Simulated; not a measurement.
Y₂Hf₂O₇ (C2/m) from a database of computed structures, relaxed with r2SCAN. The symmetry is C2/m (No. 12, monoclinic); conventional cell a = 6.885 Å, b = 9.471 Å, c = 5.536 Å, β = 99.9°, 16.16 Å³ an atom. Y has 6 O at 2.20–2.34 Å; Hf has 5 O at 1.94–2.31 Å; O has 1 Hf at 1.96 Å and 2 Y at 2.20–2.32 Å; O has 2 Hf at 2.03–2.31 Å and 2 Y at 2.34 Å; O has 2 Hf at 1.94 Å.

```cif
data_structure
_symmetry_space_group_name_H-M 'C2/m'
_symmetry_Int_Tables_number 12
_cell_length_a 6.8852
_cell_length_b 9.4708
_cell_length_c 5.5358
_cell_angle_alpha 90.000
_cell_angle_beta 99.949
_cell_angle_gamma 90.000
_cell_volume 355.55
loop_
_atom_site_label
_atom_site_type_symbol
_atom_site_symmetry_multiplicity
_atom_site_Wyckoff_symbol
_atom_site_fract_x
_atom_site_fract_y
_atom_site_fract_z
_atom_site_occupancy
Y1 Y 4 g 0.50000 0.19125 0.00000 1
Hf1 Hf 4 i 0.74326 0.00000 0.60048 1
O1 O 8 j 0.76812 0.17265 0.79946 1
O2 O 4 i 0.55870 0.00000 0.27103 1
O3 O 2 c 0.00000 0.00000 0.50000 1
```

The questions ask for values computed with a PAW code on this geometry. (Simulation; no magnetic order is allowed.)

Given (6×6×6 mesh): The PBE gap is indirect, 4.45 eV (M to Γ), below the direct gap of 4.60 eV at Γ.

(1) Estimate the gap with PBE+SOC on 6×6×6.

(2) Estimate the gap with r2SCAN on 6×6×6.

(3) What does PBE0 give for the gap (4×4×4 mesh)?

(4) Relaxed again with PBEsol, is the cell stable at the zone centre, and where do its optical modes lie?

Results:

(1) With PBE+SOC the valence top lies at M and the conduction bottom at Γ, 4.45 eV higher; the smallest vertical gap, at Γ, is 4.58 eV. The gap differs by 0.00 eV from PBE's.

(2) The r2SCAN gap is indirect, 4.90 eV (M to Γ), below the direct gap of 5.06 eV at Γ. The gap differs by +0.45 eV from PBE's.

(3) PBE0 gives an indirect gap of 6.65 eV, from M to Γ; the least direct gap is 6.81 eV at Γ. The gap differs by +2.20 eV from PBE's.

(4) The zone-centre optical frequencies run from 62 to 848 cm⁻¹, none imaginary (the rest of the zone wasn't tested). With the long-range field the highest mode reaches 911 cm⁻¹.

Only the levels marked +SOC include spin-orbit coupling.

The meshes of the hybrids are coarse, so their gaps aren't converged to the digits shown.

Time and hardware: 8 timed runs behind this needed 12 to 78 s of wall time each (median 22 s), on one NVIDIA H100 GPU, with 2 threads of AMD EPYC 7R13 (Zen 3). Among them: r2SCAN single point (11 atoms), 12 s; PBEsol relaxation (11 atoms), 14 s; PBE band structure (11 atoms), 17 s; r2SCAN relaxation (11 atoms), 29 s; PBEsol phonon run, 71 s; PBE0 single point (11 atoms), 78 s. Each time covers all that its run computed. The hosts were shared, and the program was a development build.
